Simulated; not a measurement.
Crystal: LiFeAs.

```xyz
3
Lattice="-1.5099 1.5099 4.0037 1.5099 -1.5099 4.0037 1.5099 1.5099 -4.0037" Properties=species:S:1:pos:R:3 pbc="T T T"
As    0.0000    0.0000    6.8753
Fe    0.0000    0.0000    1.7015
Li    0.0000    0.0000    4.2806
```

Measurements of this composition are mostly on another form, of space group No. 129.

Program: an electronic-structure code. Alike in all runs: task single point; level PBE; potentials or basis built-in PAW; cell as given; k mesh 10 × 10 × 10; cutoff (eV) 420; smearing fermi-dirac 0.05 eV.

Task: Order these runs on this cell by their pressure, lowest first.
A. spin collinear, program default start; fixed moment (μB) 0.0
B. spin collinear, ferromagnetic start; fixed moment (μB) 3.0
C. spin collinear, ferromagnetic start; fixed moment (μB) 3.8
D. spin collinear, ferromagnetic start; fixed moment (μB) 4.5
E. spin collinear, ferromagnetic start; fixed moment (μB) 0.8

Result: A (-0.7 GPa), E (1.9 GPa), B (19.1 GPa), C (27.5 GPa), D (34.7 GPa).

Caveats: the total moment is fixed, so each spin has its own Fermi level; the thresholds are loose for stress; a cell with one magnetic atom can't hold antiferromagnetic order, which such compounds often take (some runs); the pressure on the cell as given is tens of GPa (some runs).

Cost: 5 timed runs behind this (PBE single point; inputs of 3 atoms) needed 6.5 to 18 s of wall time each (median 8.5 s), on 2 threads of Arm Neoverse V2. Launch command: `dft run input.yaml --threads 2 --pin off --max-ram 5632MiB --backend cpu --events-out ev --progress --plain --runs-dir out`. The hosts were shared with other jobs. The program was a development build.
